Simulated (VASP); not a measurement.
Write the native input for VASP 6.6.1 that does the following.

| Property | Result |
| --- | --- |
| Task | electric field gradients |
| Functional | PBEsol |
| Potentials or basis | VASP PAW PBE potentials, release 64 (Gd, Si, Pt_pv) |
| Cutoff | 600 eV |
| k mesh | 8 × 8 × 4 |
| Occupations | fermi-dirac, width 0.05 eV |
| Spin | collinear spin, ferromagnetic start |
| Starting moments | [7.0, 7.0, 0.0, 0.0, 0.0, 0.0, 0.0, 0.0, 0.0, 0.0] μB |
| Hubbard terms | Gd f U = 6.0 eV |
| Further INCAR settings | ALGO = Normal; EDIFF = 1e-07 |

The structure of GdSi2Pt2 lies in POSCAR:

```
GdSi2Pt2
1.0
    4.1938796551      0.0000000000      0.0000000000
    0.0000000000      4.1938796551      0.0000000000
    0.0000000000      0.0000000000      9.8500848804
Gd Si Pt
2 4 4
Direct
    0.5000000000      0.5000000000      0.7454845700
    0.0000000000      0.0000000000      0.2545084500
    0.5000000000      0.5000000000      0.1332961700
    0.0000000000      0.5000000000      0.4999562900
    0.0000000000      0.0000000000      0.8667543900
    0.5000000000      0.0000000000      0.4999562900
    0.5000000000      0.5000000000      0.3764520200
    0.5000000000      0.0000000000      0.0000614800
    0.0000000000      0.0000000000      0.6234898500
    0.0000000000      0.5000000000      0.0000614800
```

The cell comes from a database or a generator and needn't be the stable form of this composition.

The input as run:

INCAR

```
SYSTEM = GdSi2Pt2
PREC = Accurate ; ENCUT = 600
EDIFF = 1E-7 ; ISMEAR = -1
SIGMA = 0.05 ; LREAL = .False.
LASPH = .True. ; NELM = 120
ALGO = Normal ; ISIF = 2
LWAVE = .False. ; LCHARG = .False.
ISPIN = 2 ; MAGMOM = 7 7 0 0 0 0 0 0 0 0
LORBIT = 11 ; LMAXMIX = 6
LDAU = .True. ; LDAUTYPE = 2
LDAUL = 3 -1 -1 ; LDAUU = 6 0 0
LDAUJ = 0 0 0 ; LDAUPRINT = 1
GGA = PS ; LEFG = .True.
```

KPOINTS

```
Automatic mesh
0
Gamma
  8 8 4
  0 0 0
```

Potentials or basis: VASP PAW PBE potentials, release 64 (Gd, Si, Pt_pv).

The run is started by

```sh
$ cat potpaw_PBE.64/Gd/POTCAR potpaw_PBE.64/Si/POTCAR potpaw_PBE.64/Pt_pv/POTCAR > POTCAR
$ mpirun -np 1 vasp_std > vasp.out
```

Results of the run:

| Item | Value |
| --- | --- |
| Pressure | -2.3 GPa |
| Largest force | 0.071 eV/Å |
| Band gap on the k mesh | none (metal or under the smearing width) |
| Net moment | 14.39 μB per cell |
| Site moments | Gd +6.92; Si -0.01; Pt -0.01, +0.00 μB |
| Valence electrons inside the program's atomic spheres | Gd 15.13; Si 1.59; Pt 13.65, 13.59 |

Caveat: the PAW data sets were made with another functional, which shifts forces and pressure a little.

It took 61 min on 1 thread of Intel(R) Xeon(R) Platinum 8259CL CPU @ 2.50GHz (Skylake/Cascade Lake), on a shared host, peak memory 1.1 GiB.
